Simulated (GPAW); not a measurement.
SbAs:

```
CELL_PARAMETERS angstrom
2.03271 1.17359 3.71659
-2.03271 1.17359 3.71659
0.00000 -2.34718 3.71659
ATOMIC_POSITIONS crystal
Sb 0.77090 0.77090 0.77090
As 0.22910 0.22910 0.22910
```

The cell is a database's computed one.

| Item | Value |
| --- | --- |
| Program | GPAW 26.7.0 |
| Task | relaxation of cell and atoms |
| Functional | PBEsol |
| Dispersion | D4 |
| Potentials or basis | PAW data sets generated in the run's folder for this functional |
| Cutoff | 600 eV |
| Basis | pw |
| k mesh | 6 × 6 × 6 |
| Occupations | fermi-dirac, width 0.05 eV |
| Spin | no spin polarisation |

At the start: pressure -3.5 GPa; volume 26.60 Å³/atom.

How do energy, volume and symmetry change on relaxing?

Over 10 steps the energy falls by 33.0 meV/atom and the volume is 24.29 Å³/atom (-8.7 %); space group R3m (No. 160, to 0.05 Å).

The path:
| step | energy change (eV) | largest force (eV/Å) | pressure (GPa) | volume (Å³) |
| --- | --- | --- | --- | --- |
| 1 | 0.0000 | 0.0454 | -3.54 | 53.20 |
| 2 | -0.0136 | 0.1141 | -2.85 | 52.53 |
| 3 | -0.0425 | 0.3724 | 0.51 | 49.62 |
| 4 | -0.0467 | 0.3214 | 0.48 | 49.48 |
| 5 | -0.0626 | 0.0257 | 0.27 | 48.53 |
| 6 | -0.0633 | 0.0619 | 0.05 | 48.59 |
| 7 | -0.0644 | 0.0894 | -0.14 | 48.61 |
| 8 | -0.0654 | 0.0780 | -0.22 | 48.61 |
| 9 | -0.0659 | 0.0360 | -0.13 | 48.60 |
| 10 | -0.0660 | 0.0061 | -0.03 | 48.58 |

Final structure:
```yaml
crystal:
  lattice:
    - [2.00907, 1.15994, 3.47463]
    - [-2.00907, 1.15994, 3.47463]
    - [0.00000, -2.31988, 3.47463]
  atoms:
    - { symbol: Sb, position: [0.76590, 0.76590, 0.76590] }
    - { symbol: As, position: [0.23410, 0.23410, 0.23410] }
```

Caveat: the real-space grid changes only in steps as the cell moves; pairwise dispersion overbinds metals, which lowers pressure and volume.

A run of the PBEsol+D4 cell relaxation behind this (2 atoms in its input) took 2.8 min of wall time on one thread of Arm Neoverse V1. The host was shared with other jobs.
